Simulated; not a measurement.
**How the functional moves the response of LiPb (Pm-3m) (LDA, PBEsol)**

```xyz
2
Lattice="3.4611 0.0000 0.0000 0.0000 3.4611 0.0000 0.0000 0.0000 3.4611" Properties=species:S:1:pos:R:3 pbc="T T T"
Li    1.7306    1.7306    1.7306
Pb    0.0000    0.0000    0.0000
```

This cell (20.73 Å³ an atom) was relaxed by PAW under LDA, and each functional gets its own cell relaxed so. Quantity: elastic moduli (Hill averages, relaxed ions; θ_D from sound speeds over directions).

Runs: (1) LDA, all-electron LAPW, scalar-relativistic; k mesh 14×14×14, strains of ±0.003, Fermi-Dirac smearing of 0.100 eV, basis error target 1 meV/atom. (2) PBEsol, all-electron LAPW, scalar-relativistic; k mesh 14×14×14, strains of ±0.005, Fermi-Dirac smearing of 0.100 eV, basis error target 1 meV/atom.

Under LDA: B = 40.1 GPa, G = 17.4 GPa, C11 = 67.6 GPa, C44 = 15.5 GPa, ν = 0.311, θ_D = 172 K.

Task: Which way does PBEsol move the volume, and by how much?

Result: a = 3.513 Å, 21.67 Å³ an atom: 4.5 % larger.

Task: What does PBEsol give for these quantities?

Result: 

```csv
quantity,LDA,PBEsol,change
B,40.1 GPa,36.0 GPa,-10 %
G,17.4 GPa,16.9 GPa,-3 %
C11,67.6 GPa,61.0 GPa,-10 %
C44,15.5 GPa,15.8 GPa,+2 %
ν,0.311,0.297,-5 %
θ_D,172 K,171 K,under 1 %
```

Limits of these numbers: responses of metals move with mesh and smearing; no spin-orbit coupling on heavy atoms.

Wall-clock times with 2 atoms in the input: PBEsol elastic-constant run, 1.9 min; LDA elastic-constant run, 3.5 min. They ran on one thread of Intel Xeon 6975P-C (Granite Rapids). Launch command of the longer: `dft run input.yaml --threads 1 --pin off --max-ram 2560MiB --backend cpu --events-out ev --progress --plain --runs-dir out`. Each time covers all that its run computed. The hosts were shared, and the program was a development build.
